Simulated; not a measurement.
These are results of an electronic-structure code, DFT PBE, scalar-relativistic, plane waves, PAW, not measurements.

Structure of CsICl2:

```yaml
crystal:
  lattice:
    - [3.27122, 1.88864, 4.22311]
    - [-3.27122, 1.88864, 4.22311]
    - [0.00000, -3.77728, 4.22311]
  atoms:
    - { symbol: Cs, position: [0.00000, 0.00000, 0.00000] }
    - { symbol: I, position: [0.50000, 0.50000, 0.50000] }
    - { symbol: Cl, position: [0.29689, 0.29689, 0.29689] }
    - { symbol: Cl, position: [0.70311, 0.70311, 0.70311] }
```

Settings: cutoff 420 eV, Γ-centred mesh 6×6×6 on the computed 4-atom cell, Gaussian smearing of 0.02 eV; no spin polarisation.

Levels along Γ–T–H2 | H0–L–Γ–S0 | S2–F–Γ, in eV from a zero inside the gap, sorted by energy at each point. Points in fractions of the primitive reciprocal vectors: Γ (0.000 0.000 0.000), T (0.500 0.500 0.500), H2 (0.700 0.300 0.500), H0 (0.500 -0.300 0.300), L (0.500 0.000 0.000), S0 (0.400 -0.400 0.000), S2 (0.600 0.000 0.400), F (0.500 0.000 0.500).
| point | k (1/Å, with 2π) | band 17 | band 18 | band 19 | band 20 | band 21 | band 22 | band 23 |
| --- | --- | --- | --- | --- | --- | --- | --- | --- |
| Γ | 0.000 | -2.87 | -2.87 | -1.85 | -1.85 | 1.52 | 3.52 | 4.39 |
| - | 0.106 | -2.80 | -2.80 | -1.83 | -1.83 | 1.40 | 3.63 | 4.47 |
| - | 0.212 | -2.68 | -2.68 | -1.78 | -1.78 | 1.19 | 3.86 | 4.68 |
| - | 0.319 | -2.58 | -2.58 | -1.68 | -1.68 | 1.10 | 4.11 | 5.00 |
| - | 0.425 | -2.53 | -2.53 | -1.53 | -1.53 | 1.17 | 4.34 | 5.36 |
| - | 0.531 | -2.51 | -2.51 | -1.38 | -1.38 | 1.26 | 4.57 | 5.72 |
| - | 0.638 | -2.50 | -2.50 | -1.27 | -1.27 | 1.27 | 4.88 | 5.67 |
| T | 0.744 | -2.50 | -2.50 | -1.23 | -1.23 | 1.26 | 5.10 | 5.57 |
| - | 0.799 | -2.51 | -2.50 | -1.24 | -1.23 | 1.26 | 5.12 | 5.54 |
| - | 0.854 | -2.53 | -2.50 | -1.25 | -1.24 | 1.26 | 5.16 | 5.45 |
| - | 0.908 | -2.57 | -2.50 | -1.27 | -1.24 | 1.26 | 5.23 | 5.34 |
| - | 0.963 | -2.62 | -2.50 | -1.29 | -1.25 | 1.26 | 5.21 | 5.31 |
| - | 1.018 | -2.67 | -2.50 | -1.33 | -1.25 | 1.25 | 5.09 | 5.39 |
| - | 1.073 | -2.71 | -2.50 | -1.38 | -1.26 | 1.25 | 4.99 | 5.37 |
| H2 | 1.128 | -2.75 | -2.49 | -1.44 | -1.27 | 1.25 | 4.90 | 5.25 |
| H0 | 1.128 | -2.75 | -2.49 | -1.44 | -1.27 | 1.25 | 4.90 | 5.25 |
| - | 1.210 | -2.79 | -2.48 | -1.54 | -1.29 | 1.25 | 4.81 | 5.10 |
| - | 1.293 | -2.81 | -2.48 | -1.65 | -1.30 | 1.24 | 4.78 | 5.03 |
| - | 1.375 | -2.81 | -2.49 | -1.77 | -1.32 | 1.24 | 4.83 | 5.04 |
| - | 1.457 | -2.82 | -2.52 | -1.89 | -1.33 | 1.25 | 4.97 | 5.14 |
| - | 1.540 | -2.82 | -2.58 | -1.98 | -1.33 | 1.25 | 5.19 | 5.28 |
| - | 1.622 | -2.83 | -2.64 | -2.04 | -1.34 | 1.25 | 5.40 | 5.42 |
| L | 1.704 | -2.85 | -2.68 | -2.06 | -1.34 | 1.25 | 5.45 | 5.51 |
| - | 1.791 | -2.86 | -2.69 | -2.05 | -1.36 | 1.26 | 5.27 | 5.43 |
| - | 1.878 | -2.89 | -2.72 | -2.02 | -1.43 | 1.29 | 4.89 | 5.23 |
| - | 1.965 | -2.88 | -2.76 | -1.98 | -1.53 | 1.34 | 4.49 | 4.99 |
| - | 2.051 | -2.88 | -2.79 | -1.93 | -1.65 | 1.40 | 4.12 | 4.75 |
| - | 2.138 | -2.88 | -2.82 | -1.89 | -1.75 | 1.46 | 3.81 | 4.56 |
| - | 2.225 | -2.87 | -2.86 | -1.86 | -1.82 | 1.51 | 3.60 | 4.43 |
| Γ | 2.312 | -2.87 | -2.87 | -1.85 | -1.85 | 1.52 | 3.52 | 4.39 |
| - | 2.421 | -2.88 | -2.86 | -1.85 | -1.83 | 1.52 | 3.64 | 4.44 |
| - | 2.531 | -2.89 | -2.81 | -1.85 | -1.77 | 1.50 | 3.94 | 4.60 |
| - | 2.641 | -2.89 | -2.73 | -1.84 | -1.67 | 1.47 | 4.30 | 4.85 |
| - | 2.751 | -2.88 | -2.62 | -1.82 | -1.55 | 1.44 | 4.57 | 5.11 |
| - | 2.861 | -2.88 | -2.53 | -1.79 | -1.43 | 1.40 | 4.71 | 5.09 |
| - | 2.970 | -2.89 | -2.48 | -1.76 | -1.31 | 1.38 | 4.74 | 4.82 |
| S0 | 3.080 | -2.86 | -2.47 | -1.74 | -1.22 | 1.37 | 4.53 | 4.71 |
| S2 | 3.080 | -2.86 | -2.47 | -1.74 | -1.22 | 1.37 | 4.53 | 4.71 |
| - | 3.107 | -2.86 | -2.47 | -1.73 | -1.20 | 1.36 | 4.47 | 4.70 |
| - | 3.135 | -2.85 | -2.47 | -1.73 | -1.18 | 1.36 | 4.42 | 4.69 |
| - | 3.162 | -2.85 | -2.47 | -1.72 | -1.17 | 1.36 | 4.38 | 4.68 |
| - | 3.190 | -2.84 | -2.48 | -1.72 | -1.16 | 1.36 | 4.34 | 4.67 |
| - | 3.217 | -2.84 | -2.48 | -1.72 | -1.15 | 1.36 | 4.32 | 4.66 |
| - | 3.245 | -2.83 | -2.48 | -1.72 | -1.14 | 1.36 | 4.30 | 4.66 |
| F | 3.272 | -2.83 | -2.48 | -1.72 | -1.14 | 1.36 | 4.30 | 4.66 |
| - | 3.378 | -2.83 | -2.49 | -1.74 | -1.18 | 1.32 | 4.36 | 4.77 |
| - | 3.485 | -2.82 | -2.51 | -1.78 | -1.28 | 1.24 | 4.47 | 5.02 |
| - | 3.591 | -2.82 | -2.54 | -1.83 | -1.43 | 1.19 | 4.46 | 5.04 |
| - | 3.697 | -2.84 | -2.60 | -1.86 | -1.59 | 1.22 | 4.23 | 4.78 |
| - | 3.803 | -2.87 | -2.70 | -1.87 | -1.73 | 1.33 | 3.91 | 4.57 |
| - | 3.910 | -2.87 | -2.81 | -1.86 | -1.82 | 1.47 | 3.63 | 4.44 |
| Γ | 4.016 | -2.87 | -2.87 | -1.85 | -1.85 | 1.52 | 3.52 | 4.39 |

Spin-orbit coupling is left out, which matters for the bands of heavy elements.

Cost: 1 run of about 0.57 core-minutes, on Intel Xeon 6975P-C (Granite Rapids) (shared hosts).